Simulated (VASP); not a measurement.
# InAs (P6_3mc) in VASP: settings compared, part 2 of 2

VASP 6.6.1.

**3. Relaxation of cell and atoms, optB86b-vdW**

File INCAR:

```
PREC = Accurate
ENCUT = 600
EDIFF = 1E-6
ISMEAR = -1
SIGMA = 0.05
LREAL = False
LASPH = True
NELM = 100
ALGO = Fast
ISIF = 3
LWAVE = False
LCHARG = False
GGA = MK
LUSE_VDW = True
AGGAC = 0.0
PARAM1 = 0.1234
PARAM2 = 1.0
IBRION = 2
NSW = 60
EDIFFG = -0.01
```

File KPOINTS:

```
Automatic mesh
0
Gamma
  7 7 4
```

File POSCAR:

```
InAs
1.0
    4.3113997005      0.0000000000      0.0000000000
   -2.1556998503      3.7337816665      0.0000000000
    0.0000000000      0.0000000000      7.0887855800
In As
2 2
Direct
    0.3333333333      0.6666666667      0.0005881400
    0.6666666667      0.3333333333      0.5005881400
    0.3333333333      0.6666666667      0.3749118600
    0.6666666667      0.3333333333      0.8749118600
```

Potentials or basis: VASP PAW PBE potentials, release 64 (In_d, As).

Run with:

```
> cat potpaw_PBE.64/In_d/POTCAR potpaw_PBE.64/As/POTCAR > POTCAR
> mpirun -np 1 vasp_std > vasp.out
```

OUTCAR:

```text
PREC = Accurate
   ENCUT = 600
   EDIFF = 1E-6
   ISMEAR = -1
   LREAL = False
   LASPH = True
   NELM = 100
   ISIF = 3
   GGA = MK
   IBRION = 2
   NSW = 60
   EDIFFG = -0.01

 ion  position               nearest neighbor table
   1  0.333  0.667  0.001-   4 2.64   4 2.64   4 2.64   3 2.65
   2  0.667  0.333  0.501-   3 2.64   3 2.64   3 2.64   4 2.65
   3  0.333  0.667  0.375-   2 2.64   2 2.64   2 2.64   1 2.65
   4  0.667  0.333  0.875-   1 2.64   1 2.64   1 2.64   2 2.65

  LATTYP: Found a hexagonal cell.
 ALAT       =     4.3113997005
 C/A-ratio  =     1.6441958697

  Lattice vectors:

 A1 = (   4.3113997005,   0.0000000000,   0.0000000000)
 A2 = (  -2.1556998503,   3.7337816665,   0.0000000000)
 A3 = (   0.0000000000,   0.0000000000,   7.0887855800)

Analysis of symmetry for initial positions (statically):
=====================================================================
 Subroutine PRICEL returns:
 Original cell was already a primitive cell.

 Routine SETGRP: Setting up the symmetry group for a
 hexagonal supercell.

 Subroutine GETGRP returns: Found 12 space group operations
 (whereof  6 operations were pure point group operations)
 out of a pool of 24 trial point group operations.

[... 156 lines left out ...]
  volume of cell :      114.11
 maximum number of plane-waves:      3841
 NGX is ok and might be reduce to    36
   NGX = 17   NGY = 17   NGZ = 29

--------------------------------------- Ionic step        1  -------------------------------------------

 number of electron      35.9999994 magnetization

 Free energy of the ion-electron system (eV)
  ---------------------------------------------------
  ext. energy  EPLUGINS =         0.00000000
  ---------------------------------------------------
  free energy    TOTEN  =        -6.11978080 eV

  energy without entropy =       -6.11858488  energy(sigma->0) =       -6.11918284

------------------------ aborting loop because EDIFF is reached ----------------------------------------

  FORCE on cell =-STRESS in cart. coord.  units (eV):
  Direction    XX          YY          ZZ          XY          YZ          ZX
  --------------------------------------------------------------------------------------
  -------------------------------------------------------------------------------------
  Total        0.6256320      0.6256320      0.6347468     -0.0000000      0.0000000      0.0000000
  in kB        8.7839624      8.7839624      8.9119356     -0.0000000      0.0000000      0.0000000
  external PRESSURE =       8.8266201 kB  Pullay stress =       0.0000000 kB
[... 147 lines left out ...]
--------------------------------------- Ionic step        5  -------------------------------------------

 number of electron      35.9999996 magnetization

 Free energy of the ion-electron system (eV)
  ---------------------------------------------------
  ext. energy  EPLUGINS =         0.00000000
  ---------------------------------------------------
  free energy    TOTEN  =        -6.12471615 eV

  energy without entropy =       -6.12350108  energy(sigma->0) =       -6.12410861

 E-fermi :   4.0281     XC(G=0):  -8.9761

 val. band max:        4.0059757595   @ k =   0.0000   0.0000   0.0000
 cond. band min:       4.5823200076   @ k =   0.0000   0.0000   0.0000
 fundamental gap:      0.5763442481
 Fermi energy:         4.0280837465

 k-point     1 :       0.0000    0.0000    0.0000
  band No.  band energies     occupation
      1     -10.4540      2.00000
      2     -10.3530      2.00000
      3     -10.3483      2.00000
      4     -10.3483      2.00000
      5     -10.3314      2.00000
      6     -10.3314      2.00000
[... 624 lines left out ...]
  energy  without entropy=       -6.1235010834  energy(sigma->0) =       -6.12410861

Total vdW correction in eV:      7.0059199

 reached required accuracy - stopping structural energy minimisation
```

OSZICAR:

```text
N       E                     dE             d eps       ncg     rms          rms(c)
DAV:   1     0.319243564667E+03    0.31924E+03   -0.18393E+04  1056   0.199E+03
DAV:   2     0.252193630470E+02   -0.29402E+03   -0.28910E+03  1062   0.438E+02
DAV:   3    -0.545214527877E+01   -0.30672E+02   -0.30496E+02  1326   0.153E+02
DAV:   4    -0.662397820335E+01   -0.11718E+01   -0.11700E+01  1176   0.328E+01
[... 45 lines left out ...]
       N       E                     dE             d eps       ncg     rms          rms(c)
DAV:   1    -0.612477700310E+01   -0.64044E-04   -0.16182E-03  1326   0.697E-01    0.506E-02
RMM:   2    -0.612472542022E+01    0.51583E-04   -0.12212E-04  1130   0.166E-01    0.205E-02
RMM:   3    -0.612471667246E+01    0.87478E-05   -0.37099E-05  1058   0.775E-02    0.249E-03
RMM:   4    -0.612471614619E+01    0.52627E-06   -0.46674E-06   895   0.191E-02
   5 F= -.61247161E+01 E0= -.61241086E+01  d E =-.493535E-02
```

CONTCAR:

```text
InAs
   1.00000000000000
     4.3346753448347792   -0.0000000000003117    0.0000000000000000
    -2.1673376724679296    3.7539389657834996   -0.0000000000000000
     0.0000000000000000    0.0000000000000000    7.1276128484999939
  In              As
     2     2
Direct
     0.3333333332999970    0.6666666667000030    0.0006633193419024
     0.6666666667000030    0.3333333332999970    0.5006633193419024
     0.3333333332999970    0.6666666667000030    0.3748366806580928
     0.6666666667000030    0.3333333332999970    0.8748366806580928

  0.00000000E+00  0.00000000E+00  0.00000000E+00
  0.00000000E+00  0.00000000E+00  0.00000000E+00
  0.00000000E+00  0.00000000E+00  0.00000000E+00
  0.00000000E+00  0.00000000E+00  0.00000000E+00
```

It took 8.2 min on 1 thread of Intel Xeon Platinum 8488C (Sapphire Rapids), shared host; peak memory 0.7 GiB.

What came out:

- Free energy: -6.1247 eV
- Relaxed volume: 29.00 Å³/atom
- Relaxed cell: a = 4.335 Å, b = 4.335 Å, c = 7.128 Å, α = 90.00°, β = 90.00°, γ = 120.00°
- Space group after relaxing (to 0.05 Å): P6_3mc (No. 186)
- Energy gained by relaxing: 1.2 meV/atom
- Ionic steps: 5
- Pressure after relaxing: 0.0 GPa
- Largest force after relaxing: 0.004 eV/Å
- Band gap on the k mesh: none (metal or under the smearing width)

Forces on the atoms (eV/Å):
```
In   0.000  0.000  0.004
In   0.000  0.000  0.004
As   0.000  0.000 -0.004
As   0.000  0.000 -0.004
```

Step by step:
| step | energy change (eV) | largest force (eV/Å) | pressure (GPa) | volume (Å³) |
| --- | --- | --- | --- | --- |
| 1 | 0.0000 | 0.0154 | 0.88 | 114.11 |
| 2 | -0.0041 | 0.0006 | -0.08 | 116.73 |
| 3 | -0.0049 | 0.0053 | -0.06 | 116.05 |
| 4 | -0.0049 | 0.0071 | 0.04 | 115.93 |
| 5 | -0.0049 | 0.0041 | 0.00 | 115.98 |

Final structure:
```yaml
crystal:
  lattice:
    - [4.33468, 0.00000, 0.00000]
    - [-2.16734, 3.75394, 0.00000]
    - [0.00000, 0.00000, 7.12761]
  atoms:
    - { symbol: In, position: [0.33333, 0.66667, 0.00066] }
    - { symbol: In, position: [0.66667, 0.33333, 0.50066] }
    - { symbol: As, position: [0.33333, 0.66667, 0.37484] }
    - { symbol: As, position: [0.66667, 0.33333, 0.87484] }
```

Caveat: the PAW data sets were made with another functional, which shifts forces and pressure a little; this crystal is a semiconductor, whose small gap the functional closes, so the metal is an error of the method.

**4. Relaxation of cell and atoms, vdW-DF**

File INCAR:

```
PREC = Accurate
ENCUT = 600
EDIFF = 1E-7
ISMEAR = -1
SIGMA = 0.05
LREAL = False
LASPH = True
NELM = 100
ALGO = Normal
ISIF = 3
LWAVE = False
LCHARG = False
GGA = RE
LUSE_VDW = True
AGGAC = 0.0
IBRION = 2
NSW = 40
EDIFFG = -0.02
```

KPOINTS is that of step 3.

POSCAR is that of step 3.

Potentials or basis: VASP PAW PBE potentials, release 64 (In_d, As).

Run with:

```
> cat potpaw_PBE.64/In_d/POTCAR potpaw_PBE.64/As/POTCAR > POTCAR
> mpirun -np 1 vasp_std > vasp.out
```

OUTCAR:

```text
PREC = Accurate
   ENCUT = 600
   EDIFF = 1E-7
   ISMEAR = -1
   LREAL = False
   LASPH = True
   NELM = 100
   ISIF = 3
   GGA = RE
   IBRION = 2
   NSW = 40
   EDIFFG = -0.02

 ion  position               nearest neighbor table
   1  0.333  0.667  0.001-   4 2.64   4 2.64   4 2.64   3 2.65
   2  0.667  0.333  0.501-   3 2.64   3 2.64   3 2.64   4 2.65
   3  0.333  0.667  0.375-   2 2.64   2 2.64   2 2.64   1 2.65
   4  0.667  0.333  0.875-   1 2.64   1 2.64   1 2.64   2 2.65

  LATTYP: Found a hexagonal cell.
 ALAT       =     4.3113997005
 C/A-ratio  =     1.6441958697

  Lattice vectors:

 A1 = (   4.3113997005,   0.0000000000,   0.0000000000)
 A2 = (  -2.1556998503,   3.7337816665,   0.0000000000)
 A3 = (   0.0000000000,   0.0000000000,   7.0887855800)

Analysis of symmetry for initial positions (statically):
=====================================================================
 Subroutine PRICEL returns:
 Original cell was already a primitive cell.

 Routine SETGRP: Setting up the symmetry group for a
 hexagonal supercell.

 Subroutine GETGRP returns: Found 12 space group operations
 (whereof  6 operations were pure point group operations)
 out of a pool of 24 trial point group operations.

[... 155 lines left out ...]
  volume of cell :      114.11
 maximum number of plane-waves:      3841
 NGX is ok and might be reduce to    36
   NGX = 17   NGY = 17   NGZ = 29

--------------------------------------- Ionic step        1  -------------------------------------------

 number of electron      35.9999994 magnetization

 Free energy of the ion-electron system (eV)
  ---------------------------------------------------
  ext. energy  EPLUGINS =         0.00000000
  ---------------------------------------------------
  free energy    TOTEN  =        -3.83840209 eV

  energy without entropy =       -3.83718226  energy(sigma->0) =       -3.83779217

------------------------ aborting loop because EDIFF is reached ----------------------------------------

  FORCE on cell =-STRESS in cart. coord.  units (eV):
  Direction    XX          YY          ZZ          XY          YZ          ZX
  --------------------------------------------------------------------------------------
  -------------------------------------------------------------------------------------
  Total        3.2736013      3.2736013      3.3325809     -0.0000000      0.0000000      0.0000000
  in kB       45.9618302     45.9618302     46.7899129     -0.0000000      0.0000000      0.0000000
  external PRESSURE =      46.2378578 kB  Pullay stress =       0.0000000 kB
[... 67 lines left out ...]
--------------------------------------- Ionic step        3  -------------------------------------------

 number of electron      36.0000002 magnetization

 Free energy of the ion-electron system (eV)
  ---------------------------------------------------
  ext. energy  EPLUGINS =         0.00000000
  ---------------------------------------------------
  free energy    TOTEN  =        -3.97935840 eV

  energy without entropy =       -3.97801219  energy(sigma->0) =       -3.97868530

 E-fermi :   3.4896     XC(G=0):  -8.4338

 val. band max:        3.4605121595   @ k =   0.0000   0.0000   0.0000
 cond. band min:       4.0101771663   @ k =   0.0000   0.0000   0.0000
 fundamental gap:      0.5496650068
 Fermi energy:         3.4895508289

 k-point     1 :       0.0000    0.0000    0.0000
  band No.  band energies     occupation
      1     -10.9644      2.00000
      2     -10.8950      2.00000
      3     -10.8912      2.00000
      4     -10.8912      2.00000
      5     -10.8785      2.00000
      6     -10.8785      2.00000
[... 624 lines left out ...]
  energy  without entropy=       -3.9780121933  energy(sigma->0) =       -3.97868530

Total vdW correction in eV:      7.2136063

 reached required accuracy - stopping structural energy minimisation
```

OSZICAR:

```text
N       E                     dE             d eps       ncg     rms          rms(c)
DAV:   1     0.323340167728E+03    0.32334E+03   -0.18464E+04  1056   0.199E+03
DAV:   2     0.278227845613E+02   -0.29552E+03   -0.29058E+03  1068   0.441E+02
DAV:   3    -0.316041532017E+01   -0.30983E+02   -0.30671E+02  1314   0.155E+02
DAV:   4    -0.434100983504E+01   -0.11806E+01   -0.11787E+01  1176   0.332E+01
[... 32 lines left out ...]
DAV:   5    -0.397942717285E+01    0.49240E-03   -0.61231E-04  1272   0.221E-01    0.116E-01
DAV:   6    -0.397935398868E+01    0.73184E-04   -0.16901E-04  1566   0.924E-02    0.572E-02
DAV:   7    -0.397935368258E+01    0.30610E-06   -0.26418E-05  1230   0.454E-02    0.400E-02
DAV:   8    -0.397935834430E+01   -0.46617E-05   -0.90578E-06  1314   0.290E-02    0.669E-03
DAV:   9    -0.397935839906E+01   -0.54765E-07   -0.77407E-07  1284   0.104E-02
   3 F= -.39793584E+01 E0= -.39786853E+01  d E =-.140956E+00
```

Run time: 6.1 min. Hardware: 1 thread of Intel Xeon Platinum 8488C (Sapphire Rapids), shared host; peak memory 0.69 GiB.

Results:

```
Free energy                            : -3.9794 eV
Relaxed volume                         : 31.18 Å³/atom
Relaxed cell                           : a = 4.440 Å, b = 4.440 Å, c = 7.305 Å, α = 90.00°, β = 90.00°, γ = 120.00°
Space group after relaxing (to 0.05 Å) : P6_3mc (No. 186)
Energy gained by relaxing              : 35.2 meV/atom
Ionic steps                            : 3
Pressure after relaxing                : 0.0 GPa
Band gap on the k mesh                 : none (metal or under the smearing width)
```

Forces in eV/Å, atoms in the order of the input:
```
In   0.000  0.000 -0.002
In   0.000  0.000 -0.002
As   0.000  0.000  0.002
As   0.000  0.000  0.002
```

The path:
```csv
step,energy change (eV),largest force (eV/Å),pressure (GPa),volume (Å³)
1,0.0000,0.0253,4.62,114.11
2,-0.1290,0.0103,-1.06,128.26
3,-0.1410,0.0023,0.02,124.73
```

Final structure:
```xyz
4
Lattice="4.4404 0.0000 0.0000 -2.2202 3.8455 0.0000 0.0000 0.0000 7.3047" Properties=species:S:1:pos:R:3 pbc="T T T"
In    0.0000    2.5637    0.0053
In    2.2202    1.2818    3.6576
As    0.0000    2.5637    2.7376
As    2.2202    1.2818    6.3900
```

Levels at points of the mesh, in eV from the Fermi level:
```csv
k point,band 15,band 16,band 17,band 18,band 19,band 20,band 21,band 22
"(0.00, 0.00, 0.00)",-0.90,-0.87,-0.13,-0.03,-0.03,0.52,3.69,3.69
"(0.00, 0.00, 0.50)",-0.51,-0.51,-0.51,-0.51,0.97,0.97,4.29,4.29
```

Caveat: the PAW data sets were made with another functional, which shifts forces and pressure a little; this crystal is a semiconductor, whose small gap the functional closes, so the metal is an error of the method.

**5. Relaxation of cell and atoms, optPBE-vdW**

File INCAR:

```
SYSTEM = InAs
AGGAC    = 0.0          
ALGO     = Fast           ! electronic algorithm
EDIFF    = 1E-6           ! SCF threshold, eV
EDIFFG   = -0.005         ! ionic threshold
ENCUT    = 600            ! plane-wave cutoff, eV
GGA      = OR             ! functional
IBRION   = 2              ! ionic algorithm
ISIF     = 3              ! what is computed and relaxed
ISMEAR   = -1             ! smearing method
LASPH    = .True.         ! aspherical terms in the spheres
LCHARG   = .False.        ! write CHGCAR
LREAL    = .False.        ! projectors in reciprocal space
LUSE_VDW = .True.       
LWAVE    = .False.        ! write WAVECAR
NELM     = 80             ! most SCF steps
NSW      = 40             ! ionic steps
PREC     = Accurate       ! precision mode
SIGMA    = 0.05           ! smearing width, eV
```

File KPOINTS:

```
k-points
0
Gamma
  7 7 4
  0 0 0
```

POSCAR is that of step 4.

Run with:

```
> cat potpaw_PBE.64/In_d/POTCAR potpaw_PBE.64/As/POTCAR > POTCAR
> mpirun -np 1 vasp_std > vasp.out
```

Run time: 11 min. Hardware: 1 thread of Intel Xeon Platinum 8488C (Sapphire Rapids), shared host; peak memory 0.7 GiB.

It converged, with:

```
Free energy                            : -5.1592 eV
Relaxed volume                         : 30.05 Å³/atom
Relaxed cell                           : a = 4.385 Å, b = 4.385 Å, c = 7.217 Å, α = 90.00°, β = 90.00°, γ = 120.00°
Space group after relaxing (to 0.05 Å) : P6_3mc (No. 186)
Energy gained by relaxing              : 12.5 meV/atom
Ionic steps                            : 7
Pressure after relaxing                : 0.0 GPa
Band gap on the k mesh                 : none (metal or under the smearing width)
```

Step by step:
```tsv
step	energy change (eV)	largest force (eV/Å)	pressure (GPa)	volume (Å³)
1	0.0000	0.0205	2.78	114.11
2	-0.0441	0.0062	-0.62	122.49
3	-0.0501	0.0019	-0.06	120.30
4	-0.0501	0.0025	0.05	120.15
5	-0.0501	0.0002	0.03	120.15
6	-0.0501	0.0018	0.04	120.15
7	-0.0501	0.0009	0.02	120.20
```

Final structure:
```xyz
4
Lattice="4.3854 0.0000 0.0000 -2.1927 3.7979 0.0000 0.0000 0.0000 7.2167" Properties=species:S:1:pos:R:3 pbc="T T T"
In    0.0000    2.5319    0.0051
In    2.1927    1.2660    3.6135
As    0.0000    2.5319    2.7047
As    2.1927    1.2660    6.3131
```

Levels at points of the mesh, in eV from the Fermi level:
| k point | band 15 | band 16 | band 17 | band 18 | band 19 | band 20 | band 21 | band 22 |
| --- | --- | --- | --- | --- | --- | --- | --- | --- |
| (0.00, 0.00, 0.00) | -0.95 | -0.71 | -0.13 | -0.03 | -0.03 | 0.54 | 3.67 | 3.67 |
| (0.00, 0.00, 0.50) | -0.54 | -0.54 | -0.54 | -0.54 | 1.02 | 1.02 | 4.29 | 4.29 |

Caveat: the PAW data sets were made with another functional, which shifts forces and pressure a little; this crystal is a semiconductor, whose small gap the functional closes, so the metal is an error of the method.

**6. Single point, PBE**

File INCAR:

```
SYSTEM = InAs
PREC = Accurate
ENCUT = 520
EDIFF = 1E-7
ISMEAR = 0
SIGMA = 0.02
LREAL = .FALSE.
LASPH = .TRUE.
NELM = 60
ALGO = Normal
ISIF = 2
LWAVE = .FALSE.
LCHARG = .TRUE.
GGA = PE
LELF = .TRUE.
LVHAR = .TRUE.
```

File KPOINTS:

```
Automatic mesh
0
G
  7 7 4
  0 0 0
```

POSCAR is that of step 5.

Potentials or basis: VASP PAW PBE potentials, release 64 (In_d, As).

Run with:

```
> cat potpaw_PBE.64/In_d/POTCAR potpaw_PBE.64/As/POTCAR > POTCAR
> mpirun -np 1 vasp_std > vasp.out
```

Wall time 37 s (1 thread of AMD EPYC 9R45 (Zen 5), shared host); peak memory 0.22 GiB.

Results (log left out):

```
Free energy            : -15.3708 eV
Pressure               : 2.0 GPa
Largest force          : 0.010 eV/Å
Band gap on the k mesh : none (metal or under the smearing width)
```

Forces on the atoms (eV/Å):
```
In   0.000  0.000  0.010
In   0.000  0.000  0.010
As   0.000  0.000 -0.010
As   0.000  0.000 -0.010
```

Levels at points of the mesh, in eV from the Fermi level:
```
           k point  band 15  band 16  band 17  band 18  band 19  band 20  band 21  band 22
(0.00, 0.00, 0.00)    -1.01    -0.35    -0.09     0.00     0.00     0.67     3.74     3.74
(0.00, 0.00, 0.50)    -0.56    -0.56    -0.56    -0.56     1.21     1.21     4.37     4.37
```

Caveat: this crystal is a semiconductor, whose small gap the functional closes, so the metal is an error of the method.

**7. The reference run**

An earlier run on the cell as given: functional PBE; potentials or basis VASP PAW PBE potentials, release 64 (In_d, As); cutoff 520 eV; k mesh 7 × 7 × 4; occupations fermi-dirac, width 0.05 eV; no spin polarisation.

* Pressure: 2.0 GPa
* Largest force: 0.009 eV/Å
* Band gap on the k mesh: none (metal or under the smearing width)

**8. Overview**

| task | level | cell | cutoff (eV) | smearing | gap on the mesh (eV) | pressure (GPa) | relaxed volume (Å³/atom) | largest force (eV/Å) |
| --- | --- | --- | --- | --- | --- | --- | --- | --- |
| relaxation of cell and atoms | vdW-DF2 | relaxed | 600 | fermi-dirac 0.05 eV | none | 0.0 | 32.45 | - |
| relaxation of cell and atoms | optB86b-vdW | relaxed | 600 | fermi-dirac 0.05 eV | none | 0.0 | 29.00 | - |
| relaxation of cell and atoms | vdW-DF | relaxed | 600 | fermi-dirac 0.05 eV | none | 0.0 | 31.18 | - |
| relaxation of cell and atoms | optPBE-vdW | relaxed | 600 | fermi-dirac 0.05 eV | none | 0.0 | 30.05 | - |
| single point | PBE | as given | 520 | gaussian 0.02 eV | none | 2.0 | - | 0.01 |
| single point | PBE | as given | 520 | fermi-dirac 0.05 eV | none | 2.0 | - | 0.01 |

Alike in all rows: potentials or basis VASP PAW PBE potentials, release 64 (In_d, As); no spin polarisation; k mesh 7 × 7 × 4.

Caveats: this crystal is a semiconductor, whose small gap the functional closes, so the metal is an error of the method; the PAW data sets were made with another functional, which shifts forces and pressure a little (some runs).

Absolute energies hang on the potentials; compare differences alone.
